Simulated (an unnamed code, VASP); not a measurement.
# Cross-check of GaAs between VASP and the unnamed code, part 2 of 2

One calculation is typed for both programs; each brings its own data sets. How far apart do they land? The cell is taken from a series of runs on this material, whose earlier steps may have relaxed, scaled, displaced or heated it; both programs get it as it stands.

VASP 6.6.1 and the unnamed code.

So far: The structure; VASP: zone-centre phonons, LDA.

## Step 3: unnamed code: zone-centre phonons, LDA

Level of this step: the unnamed code beside VASP: Kohn-Sham DFT, plane waves, LDA (unnamed code).

The unnamed code runs on its PAW soft_1 files.

The same cell, functional (in two slightly different forms), mesh and smearing now go to the unnamed code, which takes its cutoff from its data sets.

Contents of input.yaml:

```yaml
crystal:
  lattice:
    - [0.0565597492, 2.8571940354, 2.7501852072]
    - [2.8571940354, 0.0565597492, 2.7501852072]
    - [2.9137537846, 2.9137537846, 0.0]
  atoms:
    - { symbol: Ga, position: [-0.002742048, -0.002742048, 0.002742048] }
    - { symbol: As, position: [0.752742048, 0.752742048, 0.747257952] }
kpoints:
  mp_grid: { grid: [20, 20, 20] }
hamiltonian:
  xc: lda
  pseudopotentials: { kind: paw, paw: { folder: soft_1 }, xc_functional: pbe }
scf:
  occupations: { method: gaussian, width: 0.02 }
output:
  eigenvalues: true
phonons:
  method: dfpt
```

Started as:

```bash
$ dft run input.yaml --threads 4 --pin off --max-ram 10240MiB --backend cpu --events-out ev --progress --plain --runs-dir out
```

Numbers of over 12 decimals in the logs are rounded to 6 here.

Output:

```text
zone centre: on kpoints.mp_grid the ground state, and the responses unless they are solved on pairs of k-points, stand on 2112 of the mesh's 8000 k-points, reduced under 2 symmetry operations, with k and −k counted as one. Each operation leaves every solved displacement unchanged or reverses it
Engine: dft, aarch64-unknown-linux-gnu
Pseudopotentials: kind: paw
Pseudopotential: Ga, paw, valence charge 13, recommended cutoff 420 eV (normal), soft_1/Ga.paw
Pseudopotential: As, paw, valence charge 15, recommended cutoff 420 eV (normal), soft_1/As.paw
Functional definition: SPW92
  exchange = slater_x
  correlation = pw_c
Crystal: 2 atoms, lattice volume = 44.885 Å³
Basis set: ecut = 420 eV, 897 PW (Γ), exchange–correlation on 60×60×60 points (8 copies of the dense FFT grid, shifted against one another)
Bands: 18, of which v1, the nominal top of the filled ones, is band 14 counted from 1 (13 counted from 0)
Symmetry: 4 space group operations
k-points: 2112 of 8000 (irreducible under 2 space group operations, time reversal used)
Non-local potential: Ga, projectors of the file, l = 0: 2, l = 1: 2, l = 2: 3, l = 3: 1
Non-local potential: As, projectors of the file, l = 0: 2, l = 1: 2, l = 2: 3, l = 3: 1
PAW form: soft (Blöchl's): semilocal exchange-correlation on the pseudo side does not see the compensation charge
PAW frozen core: Ga, regenerated for the run's functional, and the local potential with it (the file was generated under x = pbe(κ = 0.804, μ = 0.219515), c = pbe(β = 0.066725))
PAW frozen core: As, regenerated for the run's functional, and the local potential with it (the file was generated under x = pbe(κ = 0.804, μ = 0.219515), c = pbe(β = 0.066725))
PAW one-centre angular grid: Ga, 590 points (default); XC on 64 Gauss nodes
PAW one-centre angular grid: As, 590 points (default); XC on 64 Gauss nodes
Initial density: superposition of atomic densities (chi_scale 0.1, normalization cell, long waves kept (reshape's long-wave potential 0.00 eV rms))
Initial wavefunctions: pseudopotential atomic-orbital guess
Functional: x = slater, c = lda
SCF iter   1: F=—  HF=-8481.435400 eV  |F-HF|=—  |Δ(HF+E_count)|=         —  Δρ=4.17e-2  dr2=4.89e-1  ethr=3.10e-3  ⟨swp⟩=6.0  Hψ=185272  notcnv=0
preconditioner: auto → none  [insulator: Δε(μ)=0.291 eV  Ē_g=15.776 eV  σ=0.020 eV  W_gap=1.00  n_scr=14 (ndim 8)  ℏωp=23.5 eV  f_vac=0.000  D(μ)=0.00/eV (n_scr^D=0)  ε∞_Penn≈3.2]
SCF iter   2: F=—  HF=-8481.307840 eV  |F-HF|=—  |Δ(HF+E_count)|=   1.28e-1  Δρ=1.72e-2  dr2=7.67e-2  ethr=1.75e-3  ⟨swp⟩=2.0  Hψ=63360  notcnv=0
SCF iter   3: F=—  HF=-8481.289115 eV  |F-HF|=—  |Δ(HF+E_count)|=   1.87e-2  Δρ=5.61e-3  dr2=7.15e-3  ethr=2.74e-4  ⟨swp⟩=2.1  Hψ=65735  notcnv=0
SCF iter   4: F=—  HF=-8481.283388 eV  |F-HF|=—  |Δ(HF+E_count)|=   5.73e-3  Δρ=1.00e-3  dr2=1.69e-4  ethr=2.55e-5  ⟨swp⟩=2.3  Hψ=66351  notcnv=0
SCF iter   5: F=—  HF=-8481.283396 eV  |F-HF|=—  |Δ(HF+E_count)|=   8.07e-6  Δρ=2.09e-4  dr2=1.76e-5  ethr=6.05e-7  ⟨swp⟩=2.0  Hψ=67584  notcnv=0
SCF iter   6: F=—  HF=-8481.283392 eV  |F-HF|=—  |Δ(HF+E_count)|=   4.81e-6  Δρ=5.92e-5  dr2=1.02e-6  ethr=6.30e-8  ⟨swp⟩=2.0  Hψ=67584  notcnv=0
SCF iter   7: F=—  HF=-8481.283392 eV  |F-HF|=—  |Δ(HF+E_count)|=   4.29e-8  Δρ=1.39e-5  dr2=3.63e-8  ethr=3.63e-9  ⟨swp⟩=2.0  Hψ=67584  notcnv=0
SCF iter   8: F=—  HF=-8481.283392 eV  |F-HF|=—  |Δ(HF+E_count)|=   8.03e-9  Δρ=2.66e-6  dr2=1.50e-9  ethr=1.30e-10  ⟨swp⟩=2.0  Hψ=66893  notcnv=0
SCF iter   9: F=—  HF=-8481.283392 eV  |F-HF|=—  |Δ(HF+E_count)|=   1.35e-9  Δρ=2.65e-7  dr2=1.37e-11  ethr=5.37e-12  ⟨swp⟩=2.0  Hψ=63531  notcnv=0
SCF iter  10: F=-8481.283392 eV  HF=-8481.283392 eV  |F-HF|=1.82e-12  |Δ(HF+E_count)|=  3.64e-12  Δρ=3.14e-8  dr2=5.06e-13  ethr=1.00e-12  ⟨swp⟩=5.1  Hψ=166009  notcnv=0
SCF 1 converged in 10 iterations: F = -8481.283392 eV  dr2 = 5.06e-13
  greatest PAW one-centre occupation: 0.999 electrons in one spin orbital (limit 2), on the As atom at site 1 (counted from 0), in its partial waves of l = 2
DFPT response loops at Γ: preconditioner auto → none (the input reference at scf.mixing.eps_inf says where Resta's filter doesn't serve); β = 0.50; Broyden in place of MSR1
SCF converged after 10 iterations
Free energy (F): -8481.283392 eV
Harris-Foulkes:  -8481.283392 eV  (|F-HF|=1.82e-12)
Internal energy: -8481.283392 eV  (E = F + TS)
E sigma→0 (E₀):  -8481.283392 eV
Fermi energy:    7.904738 eV
--- Per-component energies (eV) ---
  E_band       = -329.006337
  E_kinetic    = 210.737751
  E_local      = -3656.339180  (includes V_loc(G=0)·N_el)
  E_nonlocal   = -481.225767
  E_hartree    = 2128.080880
  E_xc         = -133.579505
  E_vxc        = -130.787706  (∫ρ·V_xc dr)
  E_paw        = -3847.396478  (= ΣΔE_a)
  E_vpaw       = -527.552953  (= ΣTr[D̂ρ^β])
  E_aug_tail   = -0.000239  (compensation charges beyond the density's cutoff)
  E_ewald      = -2705.364563
  E_core_change = 3.803710  (= ΣΔE_core)
  E_smearing   = -0.000000  (= −TS)
  E_closure    = 0.000000  (closes the sum)
  Σ components = -8481.283392   (vs F -8481.283392, Δ=0.00e0)
--- Band table (eV; the first three rows and the last of 2112) ---
  k-point 0: bands = [... 10 lower, -5.1270, 7.5017, 7.7680, 7.7806, 8.0288, 11.2336, 11.3715, 11.6462]
  k-point 1: bands = [... 10 lower, -5.0982, 6.8900, 7.6912, 7.7234, 8.5787, 11.2863, 11.4223, 11.7047]
  k-point 2: bands = [... 10 lower, -5.0128, 6.0074, 7.5863, 7.6018, 9.0818, 11.4052, 11.6730, 11.8602]
  k-point 2111: bands = [... 10 lower, -2.5221, 0.9562, 4.6163, 5.0560, 8.6482, 9.2740, 17.7025, 17.9177]
--- Phonons (Γ-DFPT): 4 representative perturbations + reference, on 2112 of 8000 k-points (Σ response iterations 12) ---
  k mesh reduced under 2 symmetry operations, with k and −k counted as one. Each operation leaves every solved displacement unchanged or reverses it
  ASR residual: 1.499e-5 → 0.000e0 eV/Å²; symmetrization residual: 4.796e-6 eV/Å²
  ASR residual per site (eV/Å²): 1.50e-5 1.11e-5
  Γ frequencies (cm⁻¹): 0.00 0.00 0.00 253.96 260.90 268.11
  non-analytic LO–TO correction: not included (Born effective charges unavailable; polar crystals: no LO–TO splitting at Γ)
```

Elapsed: 4.2 min, on 4 threads of Arm Neoverse V1, shared host; peak memory 4.8 GiB.

The column dr2 measures how far the density is from self-consistency, as an energy; F and HF (Harris–Foulkes) agree once it is small.

## Step 4: Differences

Known differences besides the potentials themselves: the data sets hold 28 valence electrons in the unnamed code (on its PAW soft_1 files) and 18 in VASP; the cutoff is 420 eV in the unnamed code and 500 eV in VASP; VASP's log shows a relativistic correction to its local exchange, the unnamed code's none. Total energies have different zeros and are not compared.

The two programs side by side:

```tsv
quantity	unnamed code	VASP	difference
optical mode 1 (cm⁻¹)	254.0	255.4	-0.57 %
optical mode 2 (cm⁻¹)	260.9	262.4	-0.56 %
optical mode 3 (cm⁻¹)	268.1	269.7	-0.61 %
```

Modes are paired by rising frequency, not by their patterns, so a pair may set unlike modes beside each other; they are those without the splitting of longitudinal modes.

## Step 5: What came out

| Quantity | Value |
| --- | --- |
| r.m.s. difference of the optical zone-centre modes, each program's sorted by frequency (zone-centre phonons, LDA) | 1.5 cm⁻¹ |
| difference in optical mode 3 (zone-centre phonons, LDA) | -0.6 % |

What this shows: The r.m.s. difference of the optical zone-centre modes, each program's sorted by frequency is 1.5 cm⁻¹ (zone-centre phonons, LDA). The data sets hold unlike numbers of valence electrons (28 in the unnamed code and 18 in VASP), so part of the differences may come from the potentials. Among the rows given in per cent, the largest difference of the zone-centre phonons, LDA pair is in optical mode 3, -0.6 %. How closely two codes agree says nothing of how well the functional describes the real material.

[Lines on the potential files, build, host, timing and source positions are cut from VASP's logs without a mark.]

[Logs are printed without paths, hosts, clocks, repeated set-up lines and the standing remarks that a program may print on its own settings, such as how far it seeks lower states.]

[Hosts, paths, dates, database ids (printed as entryN), source tags and the programs' standing remarks are cut or masked in the printed files.]

[VASP runs that did not converge can be left out without a line of their own.]
